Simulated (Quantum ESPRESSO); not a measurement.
Crystal: MoPt.

```
Pt Mo
1.0
     2.82147    0.00000    0.00000
    -1.41074    2.44347    0.00000
     0.00000    0.00000    4.52709
Pt Mo
1 1
Direct
  0.33333 0.66667 0.50000
  0.66667 0.33333 0.00000
```

The cell comes from a database or a generator and needn't be the stable form of this composition.

* Program: Quantum ESPRESSO 7.5
* Task: single point
* Functional: PBEsol
* Potentials or basis: GBRV 1.5 PBEsol
* Cutoff: 612 eV
* Density cutoff: 4898 eV
* k mesh: 11 × 11 × 6
* Occupations: fermi-dirac, width 0.05 eV
* Spin: no spin polarisation

On this cell: pressure -11.9 GPa; largest force under 0.003 eV/Å; band gap on the k mesh none (metal or under the smearing width).

The same run follows on a disturbed copy (atoms moved at random, drawn with an rms of 0.05 Å):

```
Pt Mo
1.0
     2.82147    0.00000    0.00000
    -1.41074    2.44347    0.00000
     0.00000    0.00000    4.52709
Pt Mo
1 1
Cartesian
  0.0150 1.6379 2.2794
  1.4444 0.8088 0.0595
```

**Question.** What changes?

**Answer.** The energy (extrapolated to zero smearing) moves by +4.9 meV/atom; pressure -11.6 GPa; largest force 0.408 eV/Å; band gap on the k mesh none (metal or under the smearing width).

Forces on the atoms (eV/Å):
```
Pt   0.091 -0.071  0.392
Mo  -0.091  0.071 -0.392
```

Stress tensor (GPa, compression positive):
```
-12.10   0.23   0.10
  0.23 -11.74  -0.08
  0.10  -0.08 -10.91
```

Time and hardware: of two timed runs behind this (PBEsol single point; inputs of 2 atoms), the shorter needed 16 s of wall time and the longer 63 s, on 2 MPI ranks of Arm Neoverse V2. Launch command of the longer: `OMP_NUM_THREADS=1 mpirun -n 2 pw.x -nk 2 -in pw.in > pw.out`. The hosts were shared with other jobs, which can slow a run.
